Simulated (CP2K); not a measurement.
# CdCl2 (R-3m) in CP2K: reference runs

Reference runs on CdCl2: the cell as given.

All numbers are computed with CP2K 2026.2; they aren't measurements. Logs are shortened: lines on timing, memory, paths and dates and some standing lists are left out, and cuts for length are marked.

## 1. The crystal as given

It takes space group R-3m (No. 166, trigonal). The conventional cell has a = 3.850 Å, b = 3.850 Å, c = 17.460 Å, α = 90.00°, β = 90.00°, γ = 120.00°. Around Cd (site symmetry -3m) lie 6 Cl at 2.66 Å. Cl (site symmetry 3m) is surrounded by 3 Cd at 2.66 Å.

## 2. Single point, PBEsol

The input, cdcl2_scf.inp:

```
&GLOBAL
  PROJECT cdcl2_scf
  RUN_TYPE ENERGY_FORCE
  PRINT_LEVEL LOW
&END GLOBAL
&FORCE_EVAL
  METHOD QS
  STRESS_TENSOR ANALYTICAL
  &DFT
    BASIS_SET_FILE_NAME BASIS_MOLOPT_UZH
    POTENTIAL_FILE_NAME POTENTIAL_UZH
    &MGRID
      CUTOFF 450
      REL_CUTOFF 60
      NGRIDS 5
    &END MGRID
    &QS
      METHOD GPW
      EPS_DEFAULT 1.0E-10
    &END QS
    &KPOINTS
      SCHEME MONKHORST-PACK 8 8 8
      GAMMA_CENTERED T
      SYMMETRY T
      SYMMETRY_BACKEND SPGLIB
    &END KPOINTS
    &SCF
      SCF_GUESS ATOMIC
      EPS_SCF 1.0E-6
      MAX_SCF 100
      ADDED_MOS 12
      CHOLESKY OFF
      EPS_EIGVAL 1.0E-7
      &DIAGONALIZATION ON
        ALGORITHM STANDARD
      &END DIAGONALIZATION
      &MIXING ON
        METHOD BROYDEN_MIXING
        ALPHA 0.4
        BETA 1.5
        NBUFFER 8
      &END MIXING
      &SMEAR ON
        METHOD FERMI_DIRAC
        ELECTRONIC_TEMPERATURE 580.23
      &END SMEAR
    &END SCF
    &XC
      &XC_FUNCTIONAL
        &GGA_X_PBE_SOL
        &END GGA_X_PBE_SOL
        &GGA_C_PBE_SOL
        &END GGA_C_PBE_SOL
      &END XC_FUNCTIONAL
    &END XC
    &PRINT
      &KPOINTS ON
      &END KPOINTS
      &MULLIKEN ON
      &END MULLIKEN
      &MO ON
        ENERGIES T
        OCCUPATION_NUMBERS T
        &EACH
          QS_SCF 0
        &END EACH
        ADD_LAST NUMERIC
      &END MO
      &LOWDIN ON
      &END LOWDIN
      &HIRSHFELD ON
        SHAPE_FUNCTION DENSITY
      &END HIRSHFELD
    &END PRINT
  &END DFT
  &SUBSYS
    &CELL
      A 6.2300267522 0.0000000000 0.0000000000
      B 5.0404251189 3.6616045600 0.0000000000
      C 5.0404251189 1.6375602159 3.2750182432
      PERIODIC XYZ
    &END CELL
    &COORD
      SCALED
      Cd  0.0000000000 0.0000000000 0.0000000000
      Cl  0.7500000000 0.7500000000 0.7500000000
      Cl  0.2500000000 0.2500000000 0.2500000000
    &END COORD
    &KIND Cd
      BASIS_SET TZVP-MOLOPT-PBE-GTH-q12
      POTENTIAL GTH-PBE-q12
    &END KIND
    &KIND Cl
      BASIS_SET TZVP-MOLOPT-PBE-GTH-q7
      POTENTIAL GTH-PBE-q7
    &END KIND
    &PRINT
      &ATOMIC_COORDINATES ON
      &END ATOMIC_COORDINATES
      &CELL ON
      &END CELL
    &END PRINT
  &END SUBSYS
  &PRINT
    &FORCES ON
    &END FORCES
    &STRESS_TENSOR ON
    &END STRESS_TENSOR
  &END PRINT
&END FORCE_EVAL
```

Potentials or basis: POTENTIAL_UZH Cd GTH-PBE-q12, Cl GTH-PBE-q7; TZVP-MOLOPT-PBE-GTH basis.

The run is started by

```sh
$ OMP_NUM_THREADS=1 cp2k.psmp -i cdcl2_scf.inp -o cdcl2_scf.out
```

cdcl2_scf.out:

```text

 CP2K| version string:                                       CP2K version 2026.2
 CP2K| Input file name                                             cdcl2_scf.inp

 GLOBAL| Force Environment number                                              1
 GLOBAL| Basis set file name                                    BASIS_MOLOPT_UZH
 GLOBAL| Potential file name                                       POTENTIAL_UZH
 GLOBAL| MM Potential file name                                     MM_POTENTIAL
 GLOBAL| Coordinate file name                                      __STD_INPUT__
 GLOBAL| Method name                                                        CP2K
 GLOBAL| Project name                                                  cdcl2_scf
 GLOBAL| Run type                                                   ENERGY_FORCE
 GLOBAL| FFT library                                                       FFTW3
[... 5 lines left out ...]
 GLOBAL| Global print level                                                  LOW
 GLOBAL| Total number of message passing processes                             1
 GLOBAL| Number of threads for this process                                    1
 GLOBAL| CPU model name                                                  UNKNOWN

 CELL| Volume [angstrom^3]:                                            74.709370
 CELL| Vector a [angstrom]:       6.230     0.000     0.000   |a| =     6.230027
 CELL| Vector b [angstrom]:       5.040     3.662     0.000   |b| =     6.230027
 CELL| Vector c [angstrom]:       5.040     1.638     3.275   |c| =     6.230027
 CELL| Angle (b,c), alpha [degree]:                                    35.996439
 CELL| Angle (a,c), beta  [degree]:                                    35.996439
 CELL| Angle (a,b), gamma [degree]:                                    35.996439
 CELL| Numerically orthorhombic:                                              NO
 CELL| Periodicity                                                           XYZ

 CELL_REF| Volume [angstrom^3]:                                        74.709370
 CELL_REF| Vector a [angstrom     6.230     0.000     0.000   |a| =     6.230027
 CELL_REF| Vector b [angstrom     5.040     3.662     0.000   |b| =     6.230027
 CELL_REF| Vector c [angstrom     5.040     1.638     3.275   |c| =     6.230027
 CELL_REF| Angle (b,c), alpha [degree]:                                35.996439
 CELL_REF| Angle (a,c), beta  [degree]:                                35.996439
 CELL_REF| Angle (a,b), gamma [degree]:                                35.996439
 CELL_REF| Numerically orthorhombic:                                          NO
 CELL_REF| Periodicity                                                       XYZ
[... 9 lines left out ...]
 TOTAL NUMBERS AND MAXIMUM NUMBERS

  Total number of            - Atomic kinds:                                   2
                             - Atoms:                                          3
                             - Shell sets:                                     3
                             - Shells:                                        24
                             - Primitive Cartesian functions:                 13
                             - Cartesian basis functions:                     76
                             - Spherical basis functions:                     68

  Maximum angular momentum of- Orbital basis functions:                        3
                             - Local part of the GTH pseudopotential:          0
                             - Non-local part of the GTH pseudopotential:      4

 MODULE QUICKSTEP: ATOMIC COORDINATES IN ANGSTROM

   Atom Kind Element         X             Y             Z       Z(eff)     Mass
      1    1 Cd   48      0.000000      0.000000      0.000000  12.0000 112.4110
      2    2 Cl   17     12.233158      3.974374      2.456264   7.0000  35.4530
      3    2 Cl   17      4.077719      1.324791      0.818755   7.0000  35.4530

 SCF PARAMETERS         Density guess:                                    ATOMIC
                        --------------------------------------------------------
                        max_scf:                                             100
                        max_scf_history:                                       0
                        max_diis:                                              4
[... 5 lines left out ...]
                        --------------------------------------------------------
                        level_shift [a.u.]:                             0.000000
                        added MOs                                        12    0
                        --------------------------------------------------------
                        Mixing method:                            BROYDEN_MIXING
                                                charge density mixing in g-space
                        --------------------------------------------------------
                        Smear method:                                FERMI_DIRAC
                        Electronic temperature [K]:                        580.2
                        Electronic temperature [a.u.]:                  1.84E-03
                        Accuracy threshold:                             1.00E-10
[... 58 lines left out ...]

 Extrapolation method: initial_guess

 Number of electrons:                                                         26
 Number of occupied orbitals:                                                 13
 Number of molecular orbitals:                                                25

 Number of orbital functions:                                                 68
 Number of independent orbital functions:                                     68

 SCF WAVEFUNCTION OPTIMIZATION

  Step     Update method      Time    Convergence         Total energy    Change
  ------------------------------------------------------------------------------
     1 NoMix/Diag. 0.40E+00    2.4     1.53641738       -75.9966676204 -7.60E+01
     2 Broy./Diag. 0.40E+00    2.6     0.03115321       -75.6674290404  3.29E-01
     3 Broy./Diag. 0.40E+00    2.6     0.09459785       -75.9356879996 -2.68E-01
     4 Broy./Diag. 0.40E+00    2.6     0.00804008       -76.1103248439 -1.75E-01
     5 Broy./Diag. 0.40E+00    2.7     0.00866336       -76.0043779698  1.06E-01
     6 Broy./Diag. 0.40E+00    2.7     0.00378865       -75.9603204168  4.41E-02
     7 Broy./Diag. 0.40E+00    2.7     0.00163044       -75.9408652356  1.95E-02
     8 Broy./Diag. 0.40E+00    2.6     0.00128722       -75.9525815009 -1.17E-02
     9 Broy./Diag. 0.40E+00    2.6     0.00039577       -75.9554638975 -2.88E-03
    10 Broy./Diag. 0.40E+00    2.6     0.00016170       -75.9538401353  1.62E-03
    11 Broy./Diag. 0.40E+00    2.6     0.00005366       -75.9537640043  7.61E-05
    12 Broy./Diag. 0.40E+00    2.6     0.00000801       -75.9542148763 -4.51E-04
    13 Broy./Diag. 0.40E+00    2.6     0.00001706       -75.9542467036 -3.18E-05
    14 Broy./Diag. 0.40E+00    2.6     0.00000211       -75.9542307524  1.60E-05
    15 Broy./Diag. 0.40E+00    2.6     0.00000179       -75.9542312979 -5.45E-07
    16 Broy./Diag. 0.40E+00    2.6     0.00000027       -75.9542289624  2.34E-06

  *** SCF run converged in    16 steps ***

  Electronic density on regular grids:        -25.9999999983        0.0000000017
  Core density on regular grids:               25.9999999974       -0.0000000026
  Total charge density on r-space grids:       -0.0000000009
  Total charge density g-space grids:          -0.0000000009

  Overlap energy of the core charge distribution:               0.00000000002539
  Self energy of the core charge distribution:               -141.26087828975400
  Core Hamiltonian energy:                                     39.49759197492379
  Hartree energy:                                              38.09480605433761
  Exchange-correlation energy:                                -12.28574870195495
  Electronic entropic energy:                                  -0.00000000000001
  Fermi energy:                                                 0.09061221421621

  Total energy:                                               -75.95422896242218
  Total energy (extrapolated to T->0):                        -75.95422896242218

 MO| EIGENVALUES AND OCCUPATION NUMBERS FOR K POINT 1
 MO|
 MO|  Index      Eigenvalue [a.u.]        Eigenvalue [eV]             Occupation
 MO|      1              -0.462701             -12.590729               2.000000
 MO|      2              -0.447541             -12.178206               2.000000
 MO|      3              -0.201788              -5.490936               2.000000
 MO|      4              -0.201788              -5.490936               2.000000
 MO|      5              -0.193611              -5.268424               2.000000
 MO|      6              -0.185897              -5.058510               2.000000
[... 420 lines left out ...]
 MO|     24               0.667938              18.175525               0.000000
 MO|     25               0.702355              19.112064               0.000000
 MO| Sum:                                                              26.000000
 MO| E(Fermi):            0.090612 a.u.          2.465684 eV

 [... the levels of further k-points ...]

 !-----------------------------------------------------------------------------!
                     Mulliken Population Analysis

 #  Atom  Element  Kind  Atomic population                           Net charge
       1     Cd       1         11.186022                              0.813978
       2     Cl       2          7.406990                             -0.406990
       3     Cl       2          7.406988                             -0.406988
 # Total charge                             26.000000                 -0.000000

 !-----------------------------------------------------------------------------!

 !-----------------------------------------------------------------------------!
                           Hirshfeld Charges

  #Atom  Element  Kind  Ref Charge     Population                    Net charge
      1       Cd     1      12.000         11.642                         0.358
      2       Cl     2       7.000          7.179                        -0.179
      3       Cl     2       7.000          7.179                        -0.179

  Total Charge                                                           -0.000
 !-----------------------------------------------------------------------------!

 LOWDIN POPULATION ANALYSIS

 #  Atom  Element  Kind  Atomic population                           Net charge
       1     Cd       1         13.431580                             -1.431580
       2     Cl       2          6.284210                              0.715790
       3     Cl       2          6.284210                              0.715790
 # Total charge                             26.000000                  0.000000

 ENERGY| Total FORCE_EVAL ( QS ) energy [hartree]            -75.954225711508016

 FORCES| Atomic forces [hartree/bohr]
 FORCES|   Atom     x               y               z               |f|
 FORCES|      1 -1.18103275E-09 -4.03884141E-12 -3.60818971E-11   1.18159069E-09
 FORCES|      2 -4.18935731E-03 -1.36106109E-03 -8.41165284E-04   4.48450232E-03
 FORCES|      3  4.18935850E-03  1.36106109E-03  8.41165321E-04   4.48450343E-03
 FORCES| Sum     1.79741898E-12  4.68372736E-13  2.46640273E-13
 FORCES| Total atomic force                                       1.87374477E-12

 STRESS| Analytical stress tensor [bar]
 STRESS|                        x                   y                   z
 STRESS|      x       -8.28890853188E+03   4.69513607200E+02   2.90083838437E+02
 STRESS|      y        4.69513607200E+02  -9.58154529908E+03   9.42376891405E+01
 STRESS|      z        2.90083838437E+02   9.42376891405E+01  -9.67535480203E+03
 STRESS| 1/3 Trace                                            -9.18193621100E+03
 STRESS| Determinant                                          -7.65383604635E+11

 STRESS| Eigenvectors and eigenvalues of the analytical stress tensor [bar]
 STRESS|                        1                   2                   3
 STRESS| Eigenvalues  -9.73408270889E+03  -9.73359901227E+03  -8.07812691183E+03
 STRESS|      x          -0.310978187759     -0.174895643435      0.934186320091
 STRESS|      y           0.950352456788     -0.068681617037      0.303501307013
 STRESS|      z           0.011080370704      0.982188550834      0.187570989218
```

It took 48 s on 1 thread of Arm Neoverse V1, shared host; peak memory 0.53 GiB.

What came out:

| Property | Result |
| --- | --- |
| Free energy | -2066.8196 eV |
| Pressure | -0.9 GPa |
| Largest force | 0.231 eV/Å |
| Band gap on the k mesh | 3.24 eV, indirect (least direct gap 3.46 eV) |
| Mulliken charges | Cd +0.81; Cl -0.41 e |
| Hirshfeld charges | Cd +0.36; Cl -0.18 e |

Forces in eV/Å, atoms in the order of the input:
```
Cd   0.000  0.000  0.000
Cl  -0.215 -0.070 -0.043
Cl   0.215  0.070  0.043
```

Stress tensor (GPa, compression positive):
```
-0.83  0.05  0.03
 0.05 -0.96  0.01
 0.03  0.01 -0.97
```

Caveat: Mulliken charges move with the basis; the potentials were made for another functional, which shifts forces and pressure; the cell's inner coordinates are idealised or old, which leaves forces on the atoms; the basis of atomic orbitals isn't converged, which shifts pressures, moduli and gaps. Expect the measured gap to be larger: semilocal functionals such as PBEsol lack the derivative discontinuity.
